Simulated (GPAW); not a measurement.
# InAs (F-43m) in GPAW: notebook, part 2 of 2

GPAW 26.7.0. Earlier steps stand in the parts before.

### 6 Relaxation of cell and atoms, PBE+D3(BJ), target pressure 1 GPa, at which the enthalpy is minimised

File run.py:

```python
from ase.calculators.mixing import SumCalculator
from ase.filters import FrechetCellFilter
from ase.io import read, write
from ase.optimize import BFGS
from ase.units import GPa
from dftd3.ase import DFTD3
from gpaw import GPAW, PW

atoms = read('POSCAR')

calc = GPAW(mode=PW(600),
            xc='PBE',
            kpts={'size': (8, 8, 8), 'gamma': True},
            occupations={'name': 'fermi-dirac', 'width': 0.05},
            nbands=18,
            convergence={'density': 1e-05, 'forces': 0.0001},
            maxiter=150,
            txt='gpaw.txt')
atoms.calc = SumCalculator([calc, DFTD3(method='pbe', damping='d3bj')])
opt = BFGS(FrechetCellFilter(atoms, scalar_pressure=1 * GPa), trajectory='relax.traj', logfile='-')
done = opt.run(fmax=0.02, steps=40)
calc.write('gs.gpw')
write('result.traj', atoms)
print('Converged:', done)
print('Cell:', atoms.cell.cellpar().round(4))
print('Volume:', round(atoms.get_volume(), 4))
print(atoms.get_scaled_positions().round(5))
```

File POSCAR:

```
InAs
1.0
    0.0000000000      3.0180000000      3.0180000000
    3.0180000000      0.0000000000      3.0180000000
    3.0180000000      3.0180000000      0.0000000000
In As
1 1
Direct
    0.0000000000      0.0000000000      0.0000000000
    0.7500000000      0.7500000000      0.7500000000
```

Potentials or basis: GPAW PAW data sets (gpaw-data 1.2.1), pw.

Command:

```console
$ OMP_NUM_THREADS=1 python run.py
```

gpaw.txt:

```text
__  _  _
 | _ |_)|_||  |
 |__||  | ||/\| - 26.7.0

Input parameters:
  mode=PW(ecut=600.0),
  convergence={'density': 1e-05, 'forces': 0.0001},
  kpts=MonkhorstPack(size=(8, 8, 8), gamma=True),
  maxiter=150,
  nbands=18,
  occupations=Occupations(name='fermi-dirac', width=0.05),
  xc=XC(name='PBE')

Diagonalizing LCAO Hamiltonian
Converting LCAO to pw mode

                     As

       In

Atoms  # Å, Bohr magnetons
|   | symbol |        x |        y |        z |    initial magnetic moments |
|---|--------|----------|----------|----------|-----------------------------|
| 0 |     In | 0.000000 | 0.000000 | 0.000000 | ( 0.0000,  0.0000,  0.0000) |
| 1 |     As | 4.527000 | 4.527000 | 4.527000 | ( 0.0000,  0.0000,  0.0000) |

Unit cell  # Å
| periodic |        x |        y |        z |  lengths |    angles |
|----------|----------|----------|----------|----------|-----------|
|      yes | 0.000000 | 3.018000 | 3.018000 | 4.268097 | 60.000000 |
|      yes | 3.018000 | 0.000000 | 3.018000 | 4.268097 | 60.000000 |
|      yes | 3.018000 | 3.018000 | 0.000000 | 4.268097 | 60.000000 |

Number of symmetries: 24
Symmetry operations  # r_c * U_cc + t_c -> r_c
|    | kind |            matrix            |
|----|------|------------------------------|
|  0 |  E   |  1, 0, 0,  0, 1, 0,  0, 0, 1 |
|  1 |  σ   |  1, 0, 0,  0, 0, 1,  0, 1, 0 |
|  2 |  σ   |  1, 0,-1,  0, 1,-1,  0, 0,-1 |
|  3 |  C3  |  1, 0,-1,  0, 0,-1,  0, 1,-1 |
|  4 |  C3  |  1,-1, 0,  0,-1, 1,  0,-1, 0 |
|  5 |  σ   |  1,-1, 0,  0,-1, 0,  0,-1, 1 |
|  6 |  σ   |  0, 1, 0,  1, 0, 0,  0, 0, 1 |
|  7 |  C3  |  0, 1, 0,  0, 0, 1,  1, 0, 0 |
|  8 |  C2  |  0, 1,-1,  1, 0,-1,  0, 0,-1 |
|  9 |  S4  |  0, 1,-1,  0, 0,-1,  1, 0,-1 |
| 10 |  C3  |  0, 0, 1,  1, 0, 0,  0, 1, 0 |
| 11 |  σ   |  0, 0, 1,  0, 1, 0,  1, 0, 0 |
| 12 |  S4  |  0, 0,-1,  1, 0,-1,  0, 1,-1 |
| 13 |  C3  |  0, 0,-1,  0, 1,-1,  1, 0,-1 |
| 14 |  S4  |  0,-1, 1,  1,-1, 0,  0,-1, 0 |
| 15 |  C2  |  0,-1, 1,  0,-1, 0,  1,-1, 0 |
| 16 |  C3  |  0,-1, 0,  1,-1, 0,  0,-1, 1 |
| 17 |  S4  |  0,-1, 0,  0,-1, 1,  1,-1, 0 |
| 18 |  S4  | -1, 1, 0, -1, 0, 1, -1, 0, 0 |
| 19 |  C3  | -1, 1, 0, -1, 0, 0, -1, 0, 1 |
| 20 |  C3  | -1, 0, 1, -1, 1, 0, -1, 0, 0 |
| 21 |  S4  | -1, 0, 1, -1, 0, 0, -1, 1, 0 |
| 22 |  σ   | -1, 0, 0, -1, 1, 0, -1, 0, 1 |
| 23 |  C2  | -1, 0, 0, -1, 0, 1, -1, 1, 0 |
[... 168 lines left out ...]
|------------|---------------|-----------|
|          0 |        -9.407 |     2.000 |
|        ... |               |           |
|          2 |        -9.407 |     2.000 |
|          3 |        -9.278 |     2.000 |
|          4 |        -9.278 |     2.000 |
|          5 |        -6.992 |     2.000 |
|          6 |         4.743 |     1.969 |
|          7 |         4.904 |     1.446 |
[... 8 lines left out ...]
|         16 |        15.399 |     0.000 |
|         17 |        15.399 |     0.000 |

No gap
No difference between direct/indirect transitions

Stress tensor  # eV/Ang^3
|         x |         y |         z |
|-----------|-----------|-----------|
| -0.025242 | -0.000000 | -0.000000 |
| -0.000000 | -0.025242 |  0.000000 |
| -0.000000 |  0.000000 | -0.025242 |

Forces  # eV/Ang
|        x |       y |        z |
|----------|---------|----------|
| -0.00000 | 0.00000 | -0.00000 |  # In   0
|  0.00000 | 0.00000 |  0.00000 |  # As   1

Interpolating wave functions to new cell

                     As

       In

Atoms  # Å, Bohr magnetons
|   | symbol |         x |        y |         z |    initial magnetic moments |
|---|--------|-----------|----------|-----------|-----------------------------|
| 0 |     In | -0.000000 | 0.000000 | -0.000000 | ( 0.0000,  0.0000,  0.0000) |
| 1 |     As |  4.532307 | 4.532307 |  4.532307 | ( 0.0000,  0.0000,  0.0000) |

Unit cell  # Å
| periodic |        x |         y |         z |  lengths |    angles |
|----------|----------|-----------|-----------|----------|-----------|
|      yes | 0.000000 |  3.021538 |  3.021538 | 4.273100 | 60.000000 |
|      yes | 3.021538 | -0.000000 |  3.021538 | 4.273100 | 60.000000 |
|      yes | 3.021538 |  3.021538 | -0.000000 | 4.273100 | 60.000000 |

Number of symmetries: 24
Symmetry operations  # r_c * U_cc + t_c -> r_c
|    | kind |            matrix            |
|----|------|------------------------------|
|  0 |  E   |  1, 0, 0,  0, 1, 0,  0, 0, 1 |
|  1 |  σ   |  1, 0, 0,  0, 0, 1,  0, 1, 0 |
|  2 |  σ   |  1, 0,-1,  0, 1,-1,  0, 0,-1 |
|  3 |  C3  |  1, 0,-1,  0, 0,-1,  0, 1,-1 |
|  4 |  C3  |  1,-1, 0,  0,-1, 1,  0,-1, 0 |
|  5 |  σ   |  1,-1, 0,  0,-1, 0,  0,-1, 1 |
|  6 |  σ   |  0, 1, 0,  1, 0, 0,  0, 0, 1 |
|  7 |  C3  |  0, 1, 0,  0, 0, 1,  1, 0, 0 |
|  8 |  C2  |  0, 1,-1,  1, 0,-1,  0, 0,-1 |
|  9 |  S4  |  0, 1,-1,  0, 0,-1,  1, 0,-1 |
| 10 |  C3  |  0, 0, 1,  1, 0, 0,  0, 1, 0 |
| 11 |  σ   |  0, 0, 1,  0, 1, 0,  1, 0, 0 |
| 12 |  S4  |  0, 0,-1,  1, 0,-1,  0, 1,-1 |
| 13 |  C3  |  0, 0,-1,  0, 1,-1,  1, 0,-1 |
| 14 |  S4  |  0,-1, 1,  1,-1, 0,  0,-1, 0 |
| 15 |  C2  |  0,-1, 1,  0,-1, 0,  1,-1, 0 |
| 16 |  C3  |  0,-1, 0,  1,-1, 0,  0,-1, 1 |
| 17 |  S4  |  0,-1, 0,  0,-1, 1,  1,-1, 0 |
| 18 |  S4  | -1, 1, 0, -1, 0, 1, -1, 0, 0 |
| 19 |  C3  | -1, 1, 0, -1, 0, 0, -1, 0, 1 |
| 20 |  C3  | -1, 0, 1, -1, 1, 0, -1, 0, 0 |
| 21 |  S4  | -1, 0, 1, -1, 0, 0, -1, 1, 0 |
| 22 |  σ   | -1, 0, 0, -1, 1, 0, -1, 0, 1 |
| 23 |  C2  | -1, 0, 0, -1, 0, 1, -1, 1, 0 |
[... 166 lines left out ...]
|------------|---------------|-----------|
|          0 |        -9.437 |     2.000 |
|        ... |               |           |
|          2 |        -9.437 |     2.000 |
|          3 |        -9.309 |     2.000 |
|          4 |        -9.309 |     2.000 |
|          5 |        -7.006 |     2.000 |
|          6 |         4.688 |     1.979 |
|          7 |         4.867 |     1.445 |
[... 8 lines left out ...]
|         16 |        15.356 |     0.000 |
|         17 |        15.356 |     0.000 |

No gap
No difference between direct/indirect transitions

Stress tensor  # eV/Ang^3
|         x |         y |         z |
|-----------|-----------|-----------|
| -0.023766 |  0.000000 | -0.000000 |
|  0.000000 | -0.023766 | -0.000000 |
| -0.000000 | -0.000000 | -0.023766 |

Forces  # eV/Ang
|        x |        y |       z |
|----------|----------|---------|
| -0.00000 | -0.00000 | 0.00000 |  # In   0
|  0.00000 | -0.00000 | 0.00000 |  # As   1

Interpolating wave functions to new cell

                     As

       In

Atoms  # Å, Bohr magnetons
|   | symbol |         x |         y |        z |    initial magnetic moments |
|---|--------|-----------|-----------|----------|-----------------------------|
| 0 |     In | -0.000000 | -0.000000 | 0.000000 | ( 0.0000,  0.0000,  0.0000) |
| 1 |     As |  4.550096 |  4.550096 | 4.550096 | ( 0.0000,  0.0000,  0.0000) |

Unit cell  # Å
| periodic |        x |        y |        z |  lengths |    angles |
|----------|----------|----------|----------|----------|-----------|
|      yes | 0.000000 | 3.033397 | 3.033397 | 4.289872 | 60.000000 |
|      yes | 3.033397 | 0.000000 | 3.033397 | 4.289872 | 60.000000 |
|      yes | 3.033397 | 3.033397 | 0.000000 | 4.289872 | 60.000000 |

Number of symmetries: 24
Symmetry operations  # r_c * U_cc + t_c -> r_c
|    | kind |            matrix            |
|----|------|------------------------------|
|  0 |  E   |  1, 0, 0,  0, 1, 0,  0, 0, 1 |
|  1 |  σ   |  1, 0, 0,  0, 0, 1,  0, 1, 0 |
|  2 |  σ   |  1, 0,-1,  0, 1,-1,  0, 0,-1 |
|  3 |  C3  |  1, 0,-1,  0, 0,-1,  0, 1,-1 |
|  4 |  C3  |  1,-1, 0,  0,-1, 1,  0,-1, 0 |
|  5 |  σ   |  1,-1, 0,  0,-1, 0,  0,-1, 1 |
|  6 |  σ   |  0, 1, 0,  1, 0, 0,  0, 0, 1 |
|  7 |  C3  |  0, 1, 0,  0, 0, 1,  1, 0, 0 |
|  8 |  C2  |  0, 1,-1,  1, 0,-1,  0, 0,-1 |
|  9 |  S4  |  0, 1,-1,  0, 0,-1,  1, 0,-1 |
| 10 |  C3  |  0, 0, 1,  1, 0, 0,  0, 1, 0 |
| 11 |  σ   |  0, 0, 1,  0, 1, 0,  1, 0, 0 |
| 12 |  S4  |  0, 0,-1,  1, 0,-1,  0, 1,-1 |
| 13 |  C3  |  0, 0,-1,  0, 1,-1,  1, 0,-1 |
| 14 |  S4  |  0,-1, 1,  1,-1, 0,  0,-1, 0 |
| 15 |  C2  |  0,-1, 1,  0,-1, 0,  1,-1, 0 |
| 16 |  C3  |  0,-1, 0,  1,-1, 0,  0,-1, 1 |
| 17 |  S4  |  0,-1, 0,  0,-1, 1,  1,-1, 0 |
| 18 |  S4  | -1, 1, 0, -1, 0, 1, -1, 0, 0 |
| 19 |  C3  | -1, 1, 0, -1, 0, 0, -1, 0, 1 |
| 20 |  C3  | -1, 0, 1, -1, 1, 0, -1, 0, 0 |
| 21 |  S4  | -1, 0, 1, -1, 0, 0, -1, 1, 0 |
| 22 |  σ   | -1, 0, 0, -1, 1, 0, -1, 0, 1 |
| 23 |  C2  | -1, 0, 0, -1, 0, 1, -1, 1, 0 |
[... 167 lines left out ...]
|------------|---------------|-----------|
|          0 |        -9.535 |     2.000 |
|        ... |               |           |
|          2 |        -9.535 |     2.000 |
|          3 |        -9.412 |     2.000 |
|          4 |        -9.412 |     2.000 |
|          5 |        -7.052 |     2.000 |
|          6 |         4.506 |     1.994 |
|          7 |         4.744 |     1.448 |
[... 8 lines left out ...]
|         16 |        15.213 |     0.000 |
|         17 |        15.213 |     0.000 |

No gap
No difference between direct/indirect transitions

Stress tensor  # eV/Ang^3
|         x |         y |         z |
|-----------|-----------|-----------|
| -0.018988 |  0.000000 |  0.000000 |
|  0.000000 | -0.018988 | -0.000000 |
|  0.000000 | -0.000000 | -0.018988 |

Forces  # eV/Ang
|        x |        y |        z |
|----------|----------|----------|
|  0.00000 |  0.00000 |  0.00000 |  # In   0
| -0.00000 | -0.00000 | -0.00000 |  # As   1

# Writing to gs.gpw (mode='')
```

Results:

- Free energy: -8.5627 eV
- Relaxed volume: 27.91 Å³/atom
- Relaxed cell: a = 4.290 Å, b = 4.290 Å, c = 4.290 Å, α = 60.00°, β = 60.00°, γ = 60.00°
- Space group after relaxing (to 0.05 Å): F-43m (No. 216)
- Energy change on relaxing (the enthalpy is what falls): -4.0 meV/atom
- Ionic steps: 3
- Pressure after relaxing: 1.0 GPa
- Band gap on the k mesh: none (metal or under the smearing width)
- Dispersion energy per atom: -0.319 eV

Step by step:
```csv
step,energy change (eV),largest force (eV/Å),pressure (GPa),volume (Å³)
1,0.0000,0.0000,1.96,54.98
2,-0.0023,0.0000,1.73,55.17
3,-0.0079,0.0000,1.01,55.82
```

Final structure:
```xyz
2
Lattice="0.0000 3.0334 3.0334 3.0334 0.0000 3.0334 3.0334 3.0334 0.0000" Properties=species:S:1:pos:R:3 pbc="T T T"
In    0.0000    0.0000    0.0000
As    4.5501    4.5501    4.5501
```

Caveat: the real-space grid changes only in steps as the cell moves; pairwise dispersion overbinds metals, which lowers pressure and volume; this crystal is a semiconductor, whose small gap the functional closes, so the metal is an error of the method. Zero-point motion and thermal expansion aren't in these numbers.

### 7 Overview

| task | level | cell | smearing | optimizer | fmax | max steps | target pressure | convergence | gap on the mesh (eV) | pressure (GPa) |
| --- | --- | --- | --- | --- | --- | --- | --- | --- | --- | --- |
| single point | PBE | as given | gaussian 0.025 eV | - | - | - | - | - | none | 4.0 |
| single point | PBE | as given | gaussian 0.026 eV | - | - | - | - | - | none | 4.0 |
| single point | PBE | as given | gaussian 0.027 eV | - | - | - | - | - | none | 4.0 |
| single point | PBE | as given | gaussian 0.028 eV | - | - | - | - | - | none | 4.0 |
| relaxation of cell and atoms | PBE+D3(BJ) | relaxed to 1 GPa | fermi-dirac 0.05 eV | BFGS | 0.02 eV/Å | 40 | 1 GPa | density=1e-05 forces=0.0001 | none | 1.0 |

Alike in all rows: potentials or basis GPAW PAW data sets (gpaw-data 1.2.1), pw; no spin polarisation; k mesh 8 × 8 × 8; cutoff (eV) 600.

Every run on the cell as given and a fine mesh finds a metal.

Caveats: this crystal is a semiconductor, whose small gap the functional closes, so the metal is an error of the method; the real-space grid changes only in steps as the cell moves (some runs); pairwise dispersion overbinds metals, which lowers pressure and volume (some runs).

Absolute energies hang on the potentials; compare differences alone.

### 8 Comparison with measurements

Step 2. A measured gap of InAs is 0.418 eV (direct; 4.2 K; a printed reference work, data compilation); the calculated 0.00 eV misses it by -0.42 eV. Spin-orbit coupling on As, In is left out. The value is that of PBE on a finite k mesh, which can miss the band edges, without temperature or zero-point motion. Semilocal functionals fall short of measured gaps as a rule.

Step 3. Measured gap of InAs: 0.418 eV (direct; 4.2 K; a printed reference work, data compilation). This calculation gives 0.00 eV (-0.42 eV). Spin-orbit coupling on As, In is left out. The value is that of PBE on a finite k mesh, which can miss the band edges, without temperature or zero-point motion. Semilocal functionals fall short of measured gaps as a rule.

Step 4. Against the measured gap of InAs, 0.418 eV (direct; 4.2 K; a printed reference work, data compilation), the calculated 0.00 eV is off by -0.42 eV. Spin-orbit coupling on As, In is left out. The value is that of PBE on a finite k mesh, which can miss the band edges, without temperature or zero-point motion. Semilocal functionals fall short of measured gaps as a rule.

Step 5. Against the measured gap of InAs, 0.418 eV (direct; 4.2 K; a printed reference work, data compilation), the calculated 0.00 eV is off by -0.42 eV. Spin-orbit coupling on As, In is left out. The value is that of PBE on a finite k mesh, which can miss the band edges, without temperature or zero-point motion. Semilocal functionals fall short of measured gaps as a rule.
